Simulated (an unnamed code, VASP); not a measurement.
## Si54HC53 (H_C) in two plane-wave programs

Wanted: the spread between two codes on one cell, functional and k mesh. The cell is taken from a series of runs on this material, whose earlier steps may have relaxed, scaled, displaced or heated it; both programs get it as it stands.

Program: the unnamed code. Level of theory: plane waves, with VASP 6.6.1 beside it; PBEsol. Results are calculated unless marked as measured.

## Step 1: Starting point

The cell holds 108 atoms: 54 Si, 53 C and 1 H. Cell: a = 9.236 Å, b = 9.236 Å, c = 15.108 Å, α = 90.0°, β = 90.0°, γ = 120.0°. It derives from SiC (SiC (P6_3mc)). Nearest the centre at fractional (0.556, 0.444, 0.542): H108 at 0.94 Å, Si47 at 1.77 Å, Si27 at 1.82 Å, Si29 at 2.01 Å, Si53 at 2.01 Å, C81 at 2.93 Å, C97 at 2.94 Å, C59 at 3.07 Å.

## Step 2: unnamed code: single point, PBEsol

The unnamed code runs on its PAW soft_1 files.

With cell and atoms fixed, the geometry can't cause a difference; cores, projectors, grids and the points listed under the comparison can.

Contents of input.yaml:

```yaml
crystal:
  checkpoint: "../q0_M1.relax.run"
  host: checkpoint
basis:
  ecutwfc: 420
  xc_grid: 2
hamiltonian:
  xc: pbesol
  pseudopotentials: { kind: paw, paw: { folder: soft_1 }, xc_functional: pbe }
kpoints:
  mp_grid: { grid: [2, 2, 2], shift: [0.5, 0.5, 0.5] }
magnetization:
  spin_polarized: true
  initial_magnetization: 1
  spin_locking: { lock_magnetization: hard }
scf:
  occupations: { method: fermi_dirac, width: 0.01 }
  max_iter: 100
output:
  forces: true
  eigenvalues: true
  charged_corrections:
    epsilon: [7.09, 7.09, 7.35]
    static_epsilon: [10.43, 10.43, 10.95]
    defect_position: [0.555556, 0.444444, 0.541528]
  eigenstates: { localisation: true }
  populations: true
  efg: {}
checkpoint:
  write: "../q0_M1.pbesol.run"
  compress: false
  write_wavefunctions: false
  write_every: 100000
```

Launch:

```
> dft run input.yaml --threads 4 --pin off --max-ram 15073MiB --backend cpu --events-out ev --progress --plain --runs-dir out
```

Numbers of over 12 decimals in the logs are rounded to 6 here.

The program printed:

```text
crystal.checkpoint: the structure is that of <dir>, a `relax` run, at its step 14: its result, under r2scan at a charge of 0 e; 108 atoms read, 0 with a starting moment; this deck's functional is pbesol; no density is read with it (checkpoint.read); crystal.structure_sha256 for this input is
Engine: dft, aarch64-unknown-linux-gnu
Pseudopotentials: kind: paw
Pseudopotential: Si, paw, valence charge 4, recommended cutoff 420 eV (normal), soft_1/Si.paw
Pseudopotential: C, paw, valence charge 4, recommended cutoff 420 eV (normal), soft_1/C.paw
Pseudopotential: H, paw, valence charge 1, recommended cutoff 420 eV (normal), soft_1/H.paw
Functional definition: PBEsol
  exchange = pbesol_x
  correlation = pbesol_c
Crystal: 108 atoms, lattice volume = 1116.095 Å³
Basis set: ecut = 420 eV, 21747 PW (Γ), exchange–correlation on 128×128×216 points (8 copies of the dense FFT grid, shifted against one another)
Bands: 323, of which v1, the nominal top of the filled ones, is band 215 counted from 1 (214 counted from 0)
Symmetry: 1 space group operations
Space group: P1 (ITA 1), of the structure as read, at distance tolerance 1.0e-4 Å
Magnetic group: BNS 1.1 (UNI 1), of the structure as read, at distance tolerance 1.0e-4 Å
k-points: 4 of 8 (time reversal used)
Non-local potential: Si, projectors of the file, l = 0: 2, l = 1: 2, l = 2: 1
Non-local potential: C, projectors of the file, l = 0: 2, l = 1: 2, l = 2: 1
Non-local potential: H, projectors of the file, l = 0: 2, l = 1: 1
PAW form: soft (Blöchl's): semilocal exchange-correlation on the pseudo side does not see the compensation charge
PAW frozen core: Si, regenerated for the run's functional, and the local potential with it (the file was generated under x = pbe(κ = 0.804, μ = 0.219515), c = pbe(β = 0.066725))
PAW frozen core: C, regenerated for the run's functional, and the local potential with it (the file was generated under x = pbe(κ = 0.804, μ = 0.219515), c = pbe(β = 0.066725))
PAW one-centre angular grid: Si, 110 points (default); XC on 64 Gauss nodes
PAW one-centre angular grid: C, 110 points (default); XC on 64 Gauss nodes
PAW one-centre angular grid: H, 110 points (default); XC on 64 Gauss nodes
Initial density: superposition of atomic densities (chi_scale 0.1, normalization cell)
Starting moments: Σ|m| = 1 μB on 108 of 108 sites
Initial wavefunctions: pseudopotential atomic-orbital guess
Functional: x = pbesol(κ = 0.804, μ = 0.123457), c = pbesol(β = 0.046)
SCF iter   1: F=—  HF=-46767.542173 eV  |F-HF|=—  |Δ(HF+E_count)|=         —  Δρ=7.27e-2 (↑7.23e-2 ↓7.27e-2)  dr2=2.90e2  dr2_m=5.73e-2  M=1.000 μB ∫|m|=1.010 μB  β_m=0.30  ethr=3.10e-3  ⟨swp⟩=6.0  Hψ=11896  notcnv=0  defer=612
preconditioner: auto → Resta (q_TF=auto, 2.326 Å⁻¹)  ε∞=4.3  [insulator: Δε(μ)=0.165 eV  Ē_g=12.755 eV  σ=0.010 eV  W_gap=1.00  n_scr=244 (ndim 8)  ℏωp=23.0 eV  f_vac=0.000  D(μ)=0.02/eV (n_scr^D=0)  ε∞_Penn≈4.3]
spin=Collinear: Resta preconditioning applied to the charge; magnetization (m = ρ↑ − ρ↓) channel mixes plain (no charge-response kernel on spin).
SCF iter   2: F=—  HF=-46702.357160 eV  |F-HF|=—  |Δ(HF+E_count)|=    6.52e1  Δρ=4.05e-2 (↑4.02e-2 ↓4.05e-2)  dr2=8.71e1  dr2_m=2.99e-2  M=1.000 μB ∫|m|=1.011 μB  β_m=0.47  ethr=3.10e-3  ⟨swp⟩=3.0  Hψ=4765  notcnv=0  defer=817
SCF iter   3: F=—  HF=-46675.747814 eV  |F-HF|=—  |Δ(HF+E_count)|=    2.66e1  Δρ=1.08e-2 (↑1.08e-2 ↓1.08e-2)  dr2=3.18e0  dr2_m=3.17e-3  M=1.000 μB ∫|m|=1.039 μB  β_m=0.72  ethr=3.10e-3  ⟨swp⟩=3.0  Hψ=4764  notcnv=0  defer=814
SCF iter   4: F=—  HF=-46675.048985 eV  |F-HF|=—  |Δ(HF+E_count)|=   6.99e-1  Δρ=1.27e-3 (↑1.26e-3 ↓1.27e-3)  dr2=6.32e-2  dr2_m=4.82e-5  M=1.000 μB ∫|m|=1.073 μB  β_m=0.80  ethr=7.42e-4  ⟨swp⟩=2.5  Hψ=2428  notcnv=0  defer=814
SCF iter   5: F=—  HF=-46675.058800 eV  |F-HF|=—  |Δ(HF+E_count)|=   9.81e-3  Δρ=3.46e-4 (↑3.44e-4 ↓3.46e-4)  dr2=4.24e-3  dr2_m=8.19e-6  M=1.000 μB ∫|m|=1.075 μB  β_m=0.87  ethr=1.47e-5  ⟨swp⟩=4.0  Hψ=3185  notcnv=0  defer=814
SCF iter   6: F=—  HF=-46675.060295 eV  |F-HF|=—  |Δ(HF+E_count)|=   1.49e-3  Δρ=1.32e-4 (↑1.32e-4 ↓1.32e-4)  dr2=1.02e-3  dr2_m=4.49e-7  M=1.000 μB ∫|m|=1.076 μB  β_m=0.86  ethr=9.88e-7  ⟨swp⟩=2.8  Hψ=3461  notcnv=0  defer=814
SCF iter   7: F=—  HF=-46675.060320 eV  |F-HF|=—  |Δ(HF+E_count)|=   2.51e-5  Δρ=3.10e-5 (↑3.00e-5 ↓3.10e-5)  dr2=5.26e-5  dr2_m=3.35e-8  M=1.000 μB ∫|m|=1.076 μB  β_m=0.82  ethr=2.37e-7  ⟨swp⟩=2.0  Hψ=3329  notcnv=0  defer=814
SCF iter   8: F=—  HF=-46675.060897 eV  |F-HF|=—  |Δ(HF+E_count)|=   5.77e-4  Δρ=6.19e-6 (↑6.19e-6 ↓5.99e-6)  dr2=2.11e-6  dr2_m=3.01e-9  M=1.000 μB ∫|m|=1.076 μB  β_m=0.87  ethr=1.23e-8  ⟨swp⟩=2.0  Hψ=4174  notcnv=0  defer=814
[...]
k-point 3 ↓: bands = [... 211 lower, 9.0796, 9.2951, 9.6566, 11.5454, 11.5869, 11.6482, 11.8063, 12.2731, ... 104 higher]
--- Löwdin populations: 108 sites ---
  site symbol       q [e]    m [muB]
     0     Si      2.9999     0.0001
     1     Si      2.9969     0.0043
     2     Si      3.0084     0.0009
     3     Si      3.0120     0.0005
     4     Si      3.0062     0.0268
     5     Si      3.0123     0.0001
     6      C      4.9223     0.0000
     7      C      4.9233    -0.0002
     8      C      4.9109     0.0003
     9      C      4.9118     0.0014
    10      C      4.9026     0.0470
    11      C      4.9118     0.0001
    12     Si      3.0000     0.0000
    13     Si      2.9978     0.0050
    14     Si      3.0132     0.0022
    15     Si      3.0156     0.0006
    16     Si      3.0047     0.0101
    17     Si      3.0135     0.0001
    18      C      4.9231     0.0000
    19      C      4.9231     0.0003
    20      C      4.9128     0.0023
    21      C      4.9104     0.0017
    22      C      4.9066     0.0121
    23      C      4.9097     0.0004
[...]
100     Si      3.2194     0.3051
   101     Si      3.0129     0.0000
   102      C      4.9202     0.0002
   103      C      4.9119     0.0089
   104      C      4.9110     0.0003
   105      C      4.9117     0.0014
   106      C      4.9026     0.0472
   107      C      4.9119     0.0001
  spilling = 0.009659 (of n_electrons = 429.000000)
```

Run time: 4.6 min. Hardware: 4 threads of Arm Neoverse V2, shared host; peak memory 6.8 GiB.

## Step 3: VASP: single point, PBEsol

The same cell, functional, mesh and smearing now go to VASP, with its own data sets.

Lines of VASP's logs that name or quote its potential files are left out.

Contents of INCAR:

```
SYSTEM = Si54HC53
PREC = Accurate
ENCUT = 520
EDIFF = 1E-06
NELM = 200
ISMEAR = -1
SIGMA = 0.01
LREAL = Auto
ALGO = Normal
GGA = PS
NBANDS = 296
ISPIN = 2
MAGMOM = 0 0 0 0 0.01 0 0 0 0 0 0 0 -0 -0 0 0 0 0 0 -0 0 0 0 0 0 0 0 -0 0.04 0 0 0 0 0 0 -0 0 0 0 0 0 0 0 -0 0 0 0 0 0 0 0 0 0.04 0 0 -0 -0 0 0.04 0 -0 0 0 0 0.01 0 0 0 -0 -0 -0 0 0 0 0.01 -0 0.01 0 0 0.01 -0 0 -0 -0 0 0 0 0.01 0 -0 0 0 0 -0 -0 0 -0 0.01 -0 0.01 0 0 0.01 -0 0 0.04 0 0.02
LORBIT = 11
LWAVE = .FALSE.
LCHARG = .FALSE.
ISIF = 2
ISYM = 0
NUPDOWN = 1
LASPH = .TRUE.
GGA_COMPAT = .FALSE.
KPAR = 4
```

Contents of POSCAR:

```
Si54HC53
1.0
    9.2359949282      0.0000000000      0.0000000000
   -4.6179974641      7.9986062370      0.0000000000
    0.0000000000      0.0000000000     15.1078644027
Si C H
54 53 1
Direct
    0.1135051857      0.2203287896      0.8326823788
    0.2201350666      0.1111701778      0.3319643661
    0.2247307656      0.1098417324      0.6663293139
[... 1 atom line left out ...]
    0.9997697157      0.0007258697      0.4995185153
[... 2 atom lines left out ...]
    0.2186923832      0.4457800434      0.3319501970
    0.2262023875      0.4419660985      0.6651292701
[... 1 atom line left out ...]
    0.9971119084      0.3335968189      0.4996768915
[... 5 atom lines left out ...]
    0.9991838885      0.6675154719      0.5003380232
[... 1 atom line left out ...]
    0.4469206460      0.2191321778      0.8332520889
    0.5542679631      0.1157598314      0.3358197993
    0.5564642942      0.1047441345      0.6679651544
[... 1 atom line left out ...]
    0.3330342453      0.0013498721      0.5003153341
[... 1 atom line left out ...]
    0.4492202879      0.5511513372      0.8299349709
    0.5530267031      0.4472787948      0.3339173132
    0.5688119938      0.4319360122      0.6609484776
[... 1 atom line left out ...]
    0.3204764692      0.3305064894      0.4954871570
[... 2 atom lines left out ...]
    0.5545351762      0.7815991782      0.3320282880
    0.5584392912      0.7742238462      0.6651722529
[... 1 atom line left out ...]
    0.3323781434      0.6680420620      0.4992387356
[... 5 atom lines left out ...]
    0.6668725301      0.0033020461      0.4996941262
[... 1 atom line left out ...]
    0.7813225575      0.5535455233      0.8332662839
    0.8846186037      0.4460876159      0.3358510582
    0.8957079351      0.4440061597      0.6679806174
[... 1 atom line left out ...]
    0.6633700042      0.3373007185      0.5138243192
[... 2 atom lines left out ...]
    0.8891442007      0.7801739448      0.3320011455
    0.8906572789      0.7757561656      0.6663764863
[... 1 atom line left out ...]
    0.6699292967      0.6797798533      0.4957100608
[... 3 atom lines left out ...]
    0.1137462561      0.2203357901      0.7077853233
[... 1 atom line left out ...]
    0.2221261963      0.1122748668      0.5413435172
[... 5 atom lines left out ...]
    0.2182482736      0.4451505305      0.5409108503
[... 2 atom lines left out ...]
    0.9989071842      0.6690015713      0.3751519210
[... 5 atom lines left out ...]
    0.3313650438      0.0014746755      0.3751441022
    0.4461701414      0.2153455004      0.7092143780
[... 1 atom line left out ...]
    0.5544757086      0.1089108804      0.5436987310
[... 2 atom lines left out ...]
    0.3276439539      0.3331527452      0.3716046468
    0.4519941811      0.5484264897      0.7016588396
[... 3 atom lines left out ...]
    0.3321557012      0.6681424676      0.3740625641
[... 2 atom lines left out ...]
    0.5552759639      0.7821427889      0.5409752664
[... 3 atom lines left out ...]
    0.7804031257      0.2200423793      0.7085290463
[... 4 atom lines left out ...]
    0.6612613058      0.3391888244      0.3819867746
    0.7852135924      0.5543639404      0.7093113577
[... 1 atom line left out ...]
    0.8916473692      0.4461233323      0.5437094294
[... 2 atom lines left out ...]
    0.6671583674      0.6725691247      0.3717534558
    0.7800767801      0.8866504441      0.7078083131
[... 1 atom line left out ...]
    0.8883299419      0.7784707780      0.5414163782
[... 1 atom line left out ...]
    0.5079534478      0.4918362767      0.5050254238
```

Contents of KPOINTS:

```
Points of the shifted mesh
8
Reciprocal
 0.2500000000  0.2500000000  0.2500000000 1
 0.2500000000  0.2500000000  0.7500000000 1
 0.2500000000  0.7500000000  0.2500000000 1
 0.2500000000  0.7500000000  0.7500000000 1
 0.7500000000  0.2500000000  0.2500000000 1
 0.7500000000  0.2500000000  0.7500000000 1
 0.7500000000  0.7500000000  0.2500000000 1
 0.7500000000  0.7500000000  0.7500000000 1
```

PAW data sets: Si, C and H (PBE family, release 64).

Launch:

```
> mpirun -np 8 vasp_std
```

The program printed:

```text
[banner, memory and clock lines left out]
running    8 mpi-ranks, on    1 nodes
[...]
|                                                                             |
|           W    W    AA    RRRRR   N    N  II  N    N   GGGG   !!!           |
|           W    W   A  A   R    R  NN   N  II  NN   N  G    G  !!!           |
|           W    W  A    A  R    R  N N  N  II  N N  N  G       !!!           |
|           W WW W  AAAAAA  RRRRR   N  N N  II  N  N N  G  GGG   !            |
|           WW  WW  A    A  R   R   N   NN  II  N   NN  G    G                |
|           W    W  A    A  R    R  N    N  II  N    N   GGGG   !!!           |
|                                                                             |
|     For optimal performance we recommend to set                             |
|       NCORE = 2 up to number-of-cores-per-socket                            |
|     NCORE specifies how many cores store one orbital (NPAR=cpu/NCORE).      |
|     This setting can greatly improve the performance of VASP for DFT.       |
[...]
|                                                                             |
|     You enforced a specific xc type in the INCAR file but a different       |
|     [... a line on the potential file left out ...]
|     I HOPE YOU KNOW WHAT YOU ARE DOING!                                     |
|                                                                             |

 LDA part: xc-table for (Slater+PW92), standard interpolation
 POSCAR, INCAR and KPOINTS ok, starting setup
[...]
entering main loop
       N       E                     dE             d eps       ncg     rms          rms(c)
DAV:   1     0.125337171384E+04    0.12534E+04   -0.19479E+05  9472   0.131E+03
DAV:   2    -0.792688993843E+03   -0.20461E+04   -0.19262E+04 11536   0.235E+02
DAV:   3    -0.941081720059E+03   -0.14839E+03   -0.14671E+03 11704   0.589E+01
DAV:   4    -0.944395671648E+03   -0.33140E+01   -0.33000E+01 11560   0.958E+00
[...]
DAV:  16    -0.848901697533E+03   -0.29079E-05   -0.11610E-06  6376   0.209E-03    0.447E-03
DAV:  17    -0.848901698552E+03   -0.10188E-05   -0.61752E-07  6176   0.142E-03    0.264E-03
DAV:  18    -0.848901698582E+03   -0.29504E-07   -0.19509E-07  5840   0.879E-04
   1 F= -.84890170E+03 E0= -.84890170E+03  d E =-.439317E-06  mag=     0.9995
```

OUTCAR, selected parts (step 3):

```text
  FREE ENERGIE OF THE ION-ELECTRON SYSTEM (eV)
  ---------------------------------------------------
  free  energy   TOTEN  =      -848.9016985816 eV

  energy  without entropy=     -848.9016981422  energy(sigma->0) =     -848.90169836

 magnetization (x)
# of ion       s       p       d       tot
------------------------------------------
    1       -0.000   0.000   0.000   0.000
    2        0.000   0.001   0.000   0.001
    3        0.000   0.000   0.000   0.000
    4        0.000   0.000   0.000   0.000
    5        0.005   0.010   0.000   0.015
    6       -0.000   0.000   0.000   0.000
    7       -0.000   0.000   0.000  -0.000
    8        0.000   0.002   0.000   0.002
    9        0.001   0.001   0.000   0.001
   10        0.000   0.000   0.000   0.000
   11        0.002   0.003   0.000   0.005
   12       -0.000   0.000   0.000   0.000
   13       -0.000  -0.000   0.000  -0.000
[...]
--------------------------------------------------
tot          0.077   0.353   0.000   0.430
```

The run ends at a pressure of 0.56 GPa, with forces up to 0.14 eV/Å.

## Step 4: Differences

Known differences besides the potentials themselves: VASP starts from the moments at which the unnamed code ended; the cutoff is 420 eV in the unnamed code and 520 eV in VASP (PREC = Accurate, projectors in real space); the unnamed code makes its cores anew for this functional, VASP keeps those of its PBE data sets; site moments are counted in spheres of each program's own size. Total energies have different zeros and are not compared.

Compared:

```
                             quantity  unnamed  VASP  difference
total moment, fixed by the input (μB)    1.00  1.00        0.00
                  moment on Si53 (μB)    0.04  0.12       -0.08
                  moment on Si29 (μB)    0.04  0.12       -0.08
```

Forces on 9 of the 108 atoms, those with the largest forces and the largest differences (eV/Å; atoms numbered as in POSCAR):

```csv
atom,"unnamed code x, y, z","VASP x, y, z"
Si3,"0.052, -0.035, 0.098","0.054, -0.038, 0.098"
Si17,"0.092, -0.061, 0.014","0.095, -0.060, 0.013"
Si23,"0.105, -0.049, 0.017","0.105, -0.053, 0.017"
Si47,"-0.071, 0.028, -0.102","-0.083, 0.035, -0.103"
Si51,"0.059, -0.022, 0.092","0.062, -0.023, 0.094"
C56,"0.058, -0.033, 0.000","0.050, -0.029, -0.008"
C59,"0.006, -0.124, 0.070","0.011, -0.116, 0.066"
C98,"-0.048, -0.004, -0.058","-0.045, 0.007, -0.054"
C106,"0.114, 0.059, 0.062","0.110, 0.054, 0.060"
```

The forces differ by 3.2 meV/Å r.m.s., which is 7.6 % of the r.m.s. force of 0.043 eV/Å (both taken over all components).

## Step 5: What came out

```
r.m.s. force difference (single point, PBEsol) : 3.2 meV/Å
```

The r.m.s. force difference is 3.2 meV/Å (single point, PBEsol), within the 12 meV/Å picked in this series as the mark of a large difference. How closely two codes agree says nothing of how well the functional describes the real material.

[Lines on the potential files, build, host, timing and source positions are cut from VASP's logs without a mark.]

[Logs are printed without paths, hosts, clocks, repeated set-up lines and the standing remarks that a program may print on its own settings, such as how far it seeks lower states.]

[Hosts, paths, dates, database ids (printed as entryN), source tags and the programs' standing remarks are cut or masked in the printed files.]

[VASP runs that did not converge can be left out without a line of their own.]
